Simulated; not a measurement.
# ZrSe2 (P-3m1): a series of runs, part 2 of 2

The steps go on from the part before.

**3. Band structure, PBEsol**

The input, input.yaml:

```yaml
crystal:
  lattice:
    - [3.798, 0.0, 0.0]
    - [-1.899, 3.2891644836, 0.0]
    - [0.0, 0.0, 6.192]
  atoms:
    - { symbol: Zr, position: [0.0, 0.0, 0.0] }
    - { symbol: Se, position: [0.6666666667, 0.3333333333, 0.75] }
    - { symbol: Se, position: [0.3333333333, 0.6666666667, 0.25] }
kpoints:
  mp_grid: { grid: [8, 8, 5] }
  band_path:
    path:
      - [0.0, 0.0, 0.0]
      - [0.5, 0.0, 0.0]
      - [0.3333333333, 0.3333333333, 0.0]
      - [0.0, 0.0, 0.0]
      - [0.0, 0.0, 0.5]
      - [0.5, 0.0, 0.5]
      - [0.3333333333, 0.3333333333, 0.5]
      - [0.0, 0.0, 0.5]
    npoints: 10
scf:
  occupations: { method: fermi_dirac, width: 0.05 }
hamiltonian:
  xc: pbesol
  pseudopotentials: { kind: all_electron, datasets: crystal }
output:
  forces: true
  stress: true
  eigenvalues: true
```

Potentials or basis: all-electron PAW datasets made for the crystal.

Run with:

```
$ dft run input.yaml --threads 2 --pin off --max-ram 8192MiB --backend cpu --events-out ev --progress --plain --runs-dir out
```

Standard output:

```text
Warning: RAYON_NUM_THREADS=2 ignored (pool sized by the plan → 2); use --threads N
hamiltonian.pseudopotentials.datasets: crystal makes datasets for this crystal and solves the spheres of its atoms anew in each pass: cutoff 320.0 eV, the density's 1280.0 eV; for an error of 0.50 meV an atom under PBE, 1.5 meV for the cell; an energy difference from a run of another recipe may be off by several times the error for the cell, under r2SCAN by more, where some 0.1 meV an atom stays at smaller errors; Se in spheres of 1.376 Å, 16 of its electrons in bands; Zr in spheres of 1.307 Å, 12 of its electrons in bands
Engine: dft, x86_64-unknown-linux-gnu
Pseudopotentials: kind: all_electron
Pseudopotential: Zr, paw, valence charge 12, recommended cutoff 320 eV (normal), crystal/all_electron/pbesol/scalar/gaussian/Zr, Koelling and Harmon's equation, gaussian nucleus
Pseudopotential: Se, paw, valence charge 16, recommended cutoff 320 eV (normal), crystal/all_electron/pbesol/scalar/gaussian/Se, Koelling and Harmon's equation, gaussian nucleus
Functional definition: PBEsol
  exchange = pbesol_x
  correlation = pbesol_c
Crystal: 3 atoms, lattice volume = 77.352 Å³
Basis set: ecut = 320 eV, 1003 PW (Γ), exchange–correlation on 48×48×80 points (8 copies of the dense FFT grid, shifted against one another)
Bands: 27, of which v1, the nominal top of the filled ones, is band 22 counted from 1 (21 counted from 0)
Symmetry: 12 space group operations
Space group: P-3m1 (ITA 164), of the structure as read, at distance tolerance 4.3e-5 Å
k-points: 40 of 320
Non-local potential: Zr, projectors of the file, l = 0: 2, l = 1: 2, l = 2: 2
Non-local potential: Se, projectors of the file, l = 0: 1, l = 1: 1, l = 2: 3
PAW form: soft (Blöchl's): semilocal exchange-correlation on the pseudo side does not see the compensation charge
PAW one-centre angular grid: Zr, 590 points (default); XC on its mesh's 1875 points in the sphere
PAW one-centre angular grid: Se, 590 points (default); XC on its mesh's 1903 points in the sphere
Initial density: superposition of atomic densities (neutral atoms: chi_scale 0, normalization atom)
Initial wavefunctions: pseudopotential atomic-orbital guess
Functional: x = pbesol(κ = 0.804, μ = 0.12345679012345678), c = pbesol(β = 0.046)
iter 1 solved again at ethr=4.26e-3 eV; its pass at ethr=1.00e-1 eV (dr2=1.88e0 eV) is discarded
SCF iter   1: F=—  HF=-230037.998256 eV  |F-HF|=—  |Δ(HF+E_count)|=         —  Δρ=3.84e-2  dr2=1.77e0  ethr=4.26e-3  ⟨swp⟩=5.0  Hψ=5361  notcnv=0
[... 15 lines left out ...]
NSCF: frozen V_eff on 71 k-points
SCF converged after 12 iterations
Free energy (F): -230037.560545 eV
Harris-Foulkes:  -230037.560545 eV  (|F-HF|=6.40e-10)
Internal energy: -230037.559965 eV  (E = F + TS)
E sigma→0 (E₀):  -230037.560255 eV
Entropy (-TS):   -0.000580 eV (-0.193 meV/atom)
Past the cutoff: the bands carry plane waves up to 1.75 times it, of which those up to 1.5 times it add -0.000557 eV an atom, each by itself; the spheres take 0.000444 eV an atom off the energy for waves past 1.75 times it
By the cutoff:   a pressure is off by up to 0.007 GPa (1.2 times the spheres' own share and the shells' term, over an atom's volume, and 0.004 GPa: a bound that held against runs at twice the plane waves)
Past the cutoffs: a stress includes 0.0023 GPa for waves and charges beyond them, in addition to the slope of what the spheres take
In the spheres:  the bands' charges fall short by 6.3e-7 e at most (sound up to 1e-3)
Fermi energy:    9.663019 eV
--- Per-component energies (eV) ---
  E_band       = -863.585742
  E_kinetic    = 476.668949
  E_local      = -3901.825375  (includes V_loc(G=0)·N_el)
  E_nonlocal   = -3068.525033
  E_hartree    = 1925.054481
  E_xc         = -244.801915
  E_vxc        = -319.355470  (∫ρ·V_xc dr)
  E_paw        = -236741.093383  (= ΣΔE_a)
  E_vpaw       = -13740.921350  (= ΣTr[D̂ρ^β])
  E_ewald      = -4323.301427
  E_smearing   = -0.000580  (= −TS)
  E_closure    = 15840.263737  (closes the sum)
  Σ components = -230037.560545   (vs F -230037.560545, Δ=0.00e0)
  The terms above E_closure are by the made datasets' own strengths, without shells solved beside the bands.
--- Forces (eV/Å), atoms counted from 1 ---
  atom   1  Zr    -0.00000000     0.00000000     0.00000000
  atom   2  Se     0.00000000    -0.00000000    -0.08530477
  atom   3  Se     0.00000000     0.00000000     0.08530477
  max |Σ_I F_I| component: 5.78e-19 eV/Å
--- Stress (GPa, compression-positive) ---
       -1.876906       0.000000       0.000000
        0.000000      -1.876906      -0.000000
        0.000000      -0.000000       0.188811
  P = ⅓ Tr σ = -1.1883 GPa (-11.883 kbar)
--- Band table (eV; the first three rows and the last of 40) ---
  k-point 0: bands = ["-39.8593", "-37.4425", "-37.4425", "-37.4424", "-37.4424", "-37.4362", "-37.4360", "-37.4348", "-37.4348", "-37.4346", "-37.4346", "-17.9417", "-17.8290", "-17.8290", "-3.7381", "-2.4722", "4.7762", "6.7644", "6.7644", "9.4471", "9.4471", "9.4966", "10.5149", "10.5149"]
  k-point 1: bands = ["-39.8593", "-37.4425", "-37.4425", "-37.4423", "-37.4423", "-37.4362", "-37.4360", "-37.4348", "-37.4348", "-37.4346", "-37.4346", "-17.9418", "-17.8290", "-17.8290", "-3.6663", "-2.5839", "5.0573", "6.7802", "6.7802", "8.7600", "9.3883", "9.3883", "10.5054", "10.5054"]
  k-point 2: bands = ["-39.8593", "-37.4426", "-37.4426", "-37.4422", "-37.4422", "-37.4361", "-37.4361", "-37.4348", "-37.4348", "-37.4346", "-37.4346", "-17.9420", "-17.8290", "-17.8290", "-3.5091", "-2.8032", "5.7141", "6.8067", "6.8067", "7.6471", "9.2960", "9.2960", "10.4894", "10.4894"]
  k-point 39: bands = ["-39.8487", "-37.4425", "-37.4424", "-37.4423", "-37.4390", "-37.4358", "-37.4357", "-37.4345", "-37.4345", "-37.4344", "-37.4343", "-17.9811", "-17.9292", "-17.8916", "-2.6228", "-2.4717", "5.4338", "5.7871", "6.4566", "7.0551", "7.3882", "7.7409", "10.9770", "11.7656"]
```

Run time: 43 s. Hardware: 2 threads of Intel Xeon at 2.50GHz (Skylake/Cascade Lake), shared host; peak memory 0.63 GiB.

Results:

```
Free energy             : -230037.5605 eV
Pressure                : -1.2 GPa
Largest force           : 0.085 eV/Å
Band gap on the k mesh  : 0.36 eV, indirect (least direct gap 1.02 eV)
Band gap along the path : 0.32 eV, indirect (least direct gap 1.02 eV)
```

Forces in eV/Å, atoms in the order of the input:
```
Zr   0.000  0.000  0.000
Se   0.000  0.000 -0.085
Se   0.000  0.000  0.085
```

Levels at the corners of the path, in eV from the valence-band top:
```
point  band 19  band 20  band 21  band 22  band 23  band 24  band 25  band 26
    Γ    -2.74    -0.06    -0.06    -0.01     1.01     1.01     1.54     4.33
    M    -2.70    -2.51    -2.16    -1.37     0.52     2.49     2.82     4.81
    K    -3.59    -2.34    -2.34    -1.76     1.65     2.58     2.58     4.05
    Γ    -2.74    -0.06    -0.06    -0.01     1.01     1.01     1.54     4.33
    A    -2.69    -2.10    -0.22    -0.22     0.98     0.98     1.91     4.73
    L    -2.69    -2.54    -1.06    -0.99     0.32     2.48     2.81     4.49
    H    -3.39    -2.39    -2.01    -2.01     1.72     2.17     2.17     4.87
    A    -2.69    -2.10    -0.22    -0.22     0.98     0.98     1.91     4.73
```

Caveat: this functional lacks dispersion, which binds the layers, so the pressure and a relaxed spacing across them are unreliable.

**4. Band structure, PBEsol**

Changes to input.yaml since step 3:

```diff
@@ -26,3 +26,6 @@
   xc: pbesol
-  pseudopotentials: { kind: all_electron, datasets: crystal }
+  pseudopotentials:
+    kind: all_electron
+    lapw: { basis_error: 0.002 }
+    dirac_shells: { Se: ["3p"], Zr: ["3p", "3d"] }
 output:
```

Potentials or basis: all-electron LAPW, inner shells corrected to Dirac's equation.

Run with:

```
$ dft run input.yaml --threads 2 --pin off --max-ram 8192MiB --backend cpu --events-out ev --progress --plain --runs-dir out
```

Wall time 34 s (2 threads of Intel Xeon at 2.50GHz (Skylake/Cascade Lake), shared host); peak memory 0.43 GiB.

It converged, with:

| Quantity | Value |
| --- | --- |
| Free energy | -230056.8840 eV |
| Pressure | -1.2 GPa |
| Largest force | 0.085 eV/Å |
| Band gap on the k mesh | 0.36 eV, indirect (least direct gap 1.02 eV) |
| Band gap along the path | 0.32 eV, indirect (least direct gap 1.02 eV) |

Forces on the atoms (eV/Å):
```
Zr   0.000  0.000  0.000
Se   0.000  0.000 -0.085
Se   0.000  0.000  0.085
```

Stress tensor (GPa, compression positive):
```
-1.87  0.00  0.00
 0.00 -1.87  0.00
 0.00  0.00  0.20
```

Levels at the corners of the path, in eV from the valence-band top:
| point | band 36 | band 37 | band 38 | band 39 | band 40 | band 41 |
| --- | --- | --- | --- | --- | --- | --- |
| Γ | -0.06 | -0.06 | -0.01 | 1.01 | 1.01 | 1.54 |
| M | -2.51 | -2.16 | -1.38 | 0.52 | 2.49 | 2.82 |
| K | -2.34 | -2.34 | -1.76 | 1.65 | 2.58 | 2.58 |
| Γ | -0.06 | -0.06 | -0.01 | 1.01 | 1.01 | 1.54 |
| A | -2.10 | -0.22 | -0.22 | 0.98 | 0.98 | 1.91 |
| L | -2.54 | -1.06 | -0.99 | 0.32 | 2.48 | 2.81 |
| H | -2.39 | -2.01 | -2.01 | 1.72 | 2.17 | 2.17 |
| A | -2.10 | -0.22 | -0.22 | 0.98 | 0.98 | 1.91 |

Caveat: this functional lacks dispersion, which binds the layers, so the pressure and a relaxed spacing across them are unreliable.

**5. The runs side by side**

```csv
potentials or basis,cutoff (eV),basis error allowed,gap on the mesh (eV),pressure (GPa),largest force (eV/Å)
"all-electron LAPW, non-relativistic",216,0.002 eV/atom,0.29,-0.7,0.15
all-electron PAW datasets made for the crystal,320,-,0.36,-1.2,0.09
"all-electron LAPW, inner shells corrected to Dirac's equation",216,0.002 eV/atom,0.36,-1.2,0.09
```

Alike in all rows: task band structure; level PBEsol; no spin polarisation; cell as given; k mesh 8 × 8 × 5; smearing fermi-dirac 0.05 eV.

Caveats: this functional lacks dispersion, which binds the layers, so the pressure and a relaxed spacing across them are unreliable; relativity is left out, which matters for the heavier elements (some runs).

Compare energies only between runs with the same functional and basis.

**6. Against experiment**

Step 2. A measured gap of ZrSe2 is 1.2 eV (indirect; quoted in “Stress-Tuned Optical Transitions in Layered 1T-MX2 (M= Hf, Zr, Sn; X= S, Se) Crystals”, 2022, arxiv:2210.12074); the calculated 0.23 eV misses it by -0.97 eV. Spin-orbit coupling on Se, Zr is left out. The value is that of PBEsol, without temperature or zero-point motion. Semilocal functionals fall short of measured gaps as a rule.

Step 3. A measured gap of ZrSe2 is 1.2 eV (indirect; quoted in “Stress-Tuned Optical Transitions in Layered 1T-MX2 (M= Hf, Zr, Sn; X= S, Se) Crystals”, 2022, arxiv:2210.12074); the calculated 0.32 eV misses it by -0.88 eV. Spin-orbit coupling on Se, Zr is left out. The value is that of PBEsol, without temperature or zero-point motion. Semilocal functionals fall short of measured gaps as a rule.

Step 4. A measured gap of ZrSe2 is 1.2 eV (indirect; quoted in “Stress-Tuned Optical Transitions in Layered 1T-MX2 (M= Hf, Zr, Sn; X= S, Se) Crystals”, 2022, arxiv:2210.12074); the calculated 0.32 eV misses it by -0.88 eV. Spin-orbit coupling on Se, Zr is left out. The value is that of PBEsol, without temperature or zero-point motion. Semilocal functionals fall short of measured gaps as a rule.
